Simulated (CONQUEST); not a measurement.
Crystal: Os.

```xyz
4
Lattice="2.7341 0.0000 0.0000 0.0000 4.3197 0.0000 0.0000 0.0000 4.7356" Properties=species:S:1:pos:R:3 pbc="T T T"
Os    0.0000    3.2398    1.5785
Os    1.3671    3.2398    3.9463
Os    0.0000    1.0799    3.1571
Os    1.3671    1.0799    0.7893
```

```yaml
Program: CONQUEST 1.3
Task: single point
Functional: PBEsol
Potentials_or_basis: PseudoDojo NC PBEsol, DZP, grid cutoff 120 Ha
k_mesh: 10 × 6 × 6
Occupations: fermi-dirac, width 0.05 eV
Spin: no spin polarisation
```

On this cell: pressure 3.6 GPa; largest force 0.061 eV/Å; band gap on the k mesh none (metal or under the smearing width).

The same run follows on a disturbed copy (atoms moved at random, drawn with an rms of 0.05 Å):

```
CELL_PARAMETERS angstrom
2.73410 0.00000 0.00000
0.00000 4.31970 0.00000
0.00000 0.00000 4.73560
ATOMIC_POSITIONS crystal
Os 0.49030 0.75917 0.82944
Os 0.99030 0.75917 0.32944
Os 0.00068 0.24603 0.66427
Os 0.50068 0.24603 0.16427
```

What does the disturbed cell give?

The energy (extrapolated to zero smearing) moves by +18.6 meV/atom; pressure 4.7 GPa; largest force 1.244 eV/Å; band gap on the k mesh none (metal or under the smearing width).

Forces in eV/Å, atoms in the order of the input:
```
Os   0.271 -1.214  0.016
Os   0.271 -1.214  0.016
Os  -0.269  1.212 -0.011
Os  -0.269  1.212 -0.011
```

Stress tensor (GPa, compression positive):
```
 4.03 -0.35  0.82
-0.35  6.23 -0.09
 0.82 -0.09  3.94
```

Caveats: the box holds several primitive cells, so bands are folded and the points are those of the box's own zone; the basis of atomic orbitals isn't converged, which shifts pressures, moduli and gaps.

Timing: of two timed runs behind this (PBEsol single point), the shorter took 3.7 min of wall time and the longer 4.4 min, on one thread of Intel Xeon Platinum 8259CL (Skylake/Cascade Lake). Launch command: `OMP_NUM_THREADS=1 Conquest`. The hosts were shared, so the times are rough.
